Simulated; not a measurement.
**Ca2AsI: equation of state**

One table from this session's results is given with a row withheld; the runs are named, their logs left out.

Program: an electronic-structure code. Level of theory: DFT PBEsol, scalar-relativistic. These are calculated values, not measurements.

## The structure to begin with

The structure is trigonal, space group R-3m (No. 166). Conventional cell: a = 4.397 Å, b = 4.397 Å, c = 22.290 Å, α = 90.00°, β = 90.00°, γ = 120.00°. Ca (site symmetry 3m) has 3 As at 2.92 Å and 3 I at 3.41 Å as nearest neighbours. As (site symmetry -3m) has 6 Ca at 2.92 Å as nearest neighbours. Around I (site symmetry -3m) lie 6 Ca at 3.41 Å.

Coordinates:

```cif
data_structure
_symmetry_space_group_name_H-M 'R-3m:H'
_symmetry_Int_Tables_number 166
_cell_length_a 4.3970
_cell_length_b 4.3970
_cell_length_c 22.2900
_cell_angle_alpha 90.000
_cell_angle_beta 90.000
_cell_angle_gamma 120.000
_cell_volume 373.21
loop_
_atom_site_label
_atom_site_type_symbol
_atom_site_symmetry_multiplicity
_atom_site_Wyckoff_symbol
_atom_site_fract_x
_atom_site_fract_y
_atom_site_fract_z
_atom_site_occupancy
Ca1 Ca 6 c 0.33333 0.66667 0.89797 1
As1 As 3 b 0.66667 0.33333 0.83333 1
I1 I 3 a 0.00000 0.00000 0.00000 1
```

The file gives the conventional cell by its symmetry; the runs use the cell typed in the input.

Atoms are numbered in the order of the input: Ca1, Ca2, As3, I4.

Set-up of the first run:

input.yaml

```yaml
crystal:
  lattice:
    - [2.1536192752, 1.2433926683, 7.2783247878]
    - [-2.1536192752, 1.2433926683, 7.2783247878]
    - [0.0, -2.4867853365, 7.2783247878]
  atoms:
    - { symbol: Ca, position: [0.2313, 0.2313, 0.2313] }
    - { symbol: Ca, position: [0.7687, 0.7687, 0.7687] }
    - { symbol: As, position: [0.5, 0.5, 0.5] }
    - { symbol: I, position: [0.0, 0.0, 0.0] }
kpoints:
  mp_grid: { grid: [7, 7, 7] }
  band_path:
    path:
      - [0.0, 0.0, 0.0]
      - [0.5, 0.5, 0.5]
      - [0.8138769335, 0.1861230665, 0.5]
      - [0.5, -0.1861230665, 0.1861230665]
      - [0.5, 0.0, 0.0]
      - [0.0, 0.0, 0.0]
      - [0.3430615332, -0.3430615332, 0.0]
      - [0.6569384668, 0.0, 0.3430615332]
      - [0.5, 0.0, 0.5]
    npoints: 5
scf:
  occupations: { method: fermi_dirac, width: 0.03 }
hamiltonian:
  xc: pbesol
  pseudopotentials: { kind: all_electron, lapw: { basis_error: 0.001 } }
output:
  forces: true
  stress: true
  eigenvalues: true
```

Run with:

```
$ dft run input.yaml --threads 1 --pin off --max-ram 4096MiB --backend cpu --events-out ev --progress --plain --runs-dir out
```

Steps of the session up to this table: Volume × 0.94, LAPW; Volume × 0.94, PAW; Volume × 0.94, crystal datasets; Volume × 0.98, LAPW; Volume × 0.98, PAW; Volume × 0.98, crystal datasets; Volume × 1.01, LAPW; Volume × 1.01, PAW; Volume × 1.01, crystal datasets; Volume × 1.04, LAPW; Volume × 1.04, PAW; Volume × 1.04, crystal datasets.

One table of the session follows, with a row left open; its other results are not shown here.

It belongs to the step «Fits». 

| method | volume (Å³/atom) | gap on the k mesh (eV) | largest force (eV/Å) |
| --- | --- | --- | --- |
| LAPW | 29.235 | 1.45 | 0.185 |
| LAPW | 30.479 | 1.51 | 0.025 |
| LAPW | 31.412 | 1.55 | 0.080 |
| LAPW | 32.345 | 1.58 | 0.175 |
| PAW | 29.235 | 1.46 | 0.186 |
| PAW | 30.479 | 1.51 | 0.026 |
| PAW | 31.412 | 1.55 | 0.080 |
| PAW | 32.345 | 1.58 | 0.174 |
| crystal datasets | 29.235 | ? | ? |
| crystal datasets | 30.479 | 1.51 | 0.025 |
| crystal datasets | 31.412 | 1.55 | 0.080 |
| crystal datasets | 32.345 | 1.58 | 0.175 |

Q: Estimate the row for crystal datasets, 29.235 from the others.

**Answer.** gap on the k mesh (eV): 1.46; largest force (eV/Å): 0.185.

Caveats from the session: Warnings in the runs' records: gradients without spin orbit, crystal datasets made.

Cost: 12 timed runs behind this (inputs of 4 atoms) took 13 to 57 s of wall time each (median 37 s), on one thread of Arm Neoverse V1. The hosts were shared, and the program was a development build.
